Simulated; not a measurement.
# One structure, 3 elements: AgF, AgBr, AgI

Plane-wave DFT with scalar-relativistic PAW potentials, cutoff 420 eV, Γ-centred meshes chosen by cell and gap, Gaussian smearing with energies taken to zero width. Every cell was relaxed (cell and atoms) in a run of its own, within the symmetry of its start. Functional: PBEsol.

All members share space group F-43m and the same sites; only the element on one set of sites changes (F, Br, I). Members needn't be the stable form of their composition. Energies over the elements, where given, are against the elements' standard states in the same functional (H₂, N₂, O₂ and halogens uncorrected, Hg as a solid). The first member:

Space group F-43m (No. 216). a = 5.321 Å, b = 5.321 Å, c = 5.321 Å, α = 90.00°, β = 90.00°, γ = 90.00°
| atom | site | symmetry | x | y | z |
| --- | --- | --- | --- | --- | --- |
| Ag | 4a | -43m | 0.0000 | 0.0000 | 0.0000 |
| F | 4c | -43m | 0.2500 | 0.2500 | 0.2500 |

```tsv
compound	V (Å³/atom)	a (Å)	gap on mesh (eV)	energy over elements (eV/atom)
AgF	18.83	5.321	0.00	-0.718
AgI	33.54	6.450	1.20	-0.191
```

Task: Predict the member with Br.

Result: V (Å³/atom) 28.89, a (Å) 6.137, gap on mesh (eV) 0.89, energy over elements (eV/atom) -0.258. Interpolating linearly in period between F and I would give 28.64 Å³/atom (0.9 % too small), with -0.367 eV/atom over the elements. Over the whole series the volume grows at each step down the group; a gap opens only for Br, I (gaps under about 0.1 eV aren't resolved; a zero can be real, or an error of the semilocal functional, which closes small gaps); binding against the elements weakens. Less electronegative, larger anions gain less from charge transfer and lattice energy, in line with the weaker binding.

Spin-orbit coupling is left out, which matters for the bands of heavy elements.

Cost: 7 timed runs behind this took 1.3 to 12 s of wall time each (median 4.6 s), on 1 to 4 threads of Arm Neoverse V2 or Intel Xeon 6975P-C (Granite Rapids), where recorded. Launch command of the longest: `dft run input.yaml --threads 1 --pin off --max-ram 2560MiB --backend cpu --events-out ev --progress --plain --runs-dir out`. Some hosts were shared with other jobs. The program was a development build.
